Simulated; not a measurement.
**Levels of theory for Hg (Pm-3n)**

All numbers come from a plane-wave code. Non-magnetic throughout; all numbers are computed.

The cell is Hg (Pm-3n) from a database of computed structures; cell and atoms were relaxed with r2SCAN+rVV10. Space group Pm-3n (No. 223), cubic; a = 5.855 Å in the conventional setting, 25.08 Å³ an atom. Hg has 12 Hg at 3.27 Å; Hg has 6 Hg at 2.93–3.27 Å.

```cif
data_structure
_symmetry_space_group_name_H-M 'Pm-3n'
_symmetry_Int_Tables_number 223
_cell_length_a 5.8546
_cell_length_b 5.8546
_cell_length_c 5.8546
_cell_angle_alpha 90.000
_cell_angle_beta 90.000
_cell_angle_gamma 90.000
_cell_volume 200.67
loop_
_atom_site_label
_atom_site_type_symbol
_atom_site_symmetry_multiplicity
_atom_site_Wyckoff_symbol
_atom_site_fract_x
_atom_site_fract_y
_atom_site_fract_z
_atom_site_occupancy
Hg1 Hg 2 a 0.00000 0.00000 0.00000 1
Hg2 Hg 6 c 0.50000 0.25000 0.00000 1
```

Relaxed lattice by functional, symmetry kept:
```
  functional  k mesh  a (Å)  volume (Å³/atom)
  PBE-D3(BJ)   4×4×4  5.893             25.58
r2SCAN+rVV10   4×4×4  5.855             25.08
```

Gaps on the r2SCAN+rVV10 cell, each the least over its mesh and the special points:
```tsv
level	k mesh	gap (eV)	kind	edges	least direct gap (eV)	rough cost
PBE	4×4×4	none (overlap 0.77)	–	–	–	40 core-seconds
PBE+SOC	4×4×4	none (overlap 0.87)	–	–	–	3 core-minutes
r2SCAN	4×4×4	none (overlap 0.58)	–	–	–	40 core-seconds
```
All runs use a smearing of 0.02 eV.
Wave cutoffs: 420 eV, 500 eV (r2SCAN).
Costs come from shared machines and give only the order; PBE's includes the band path. The runs had 4 threads of Arm Neoverse V1, with other jobs on the host.

With r2SCAN the bands overlap by 0.58 eV (counted from 1, band 80 peaks at Γ and band 81 bottoms out at X): no gap. With PBE+SOC the bands overlap by 0.87 eV (counted from 1, band 160 peaks at Γ and band 161 bottoms out at X): no gap.

No level opens a gap, but no hybrid is among them, and semilocal functionals can close a real gap.

Only the levels marked +SOC include spin-orbit coupling.

Overlapping bands make a metal at that level, for which these meshes are coarse; small forces, stresses and energy differences are uncertain.
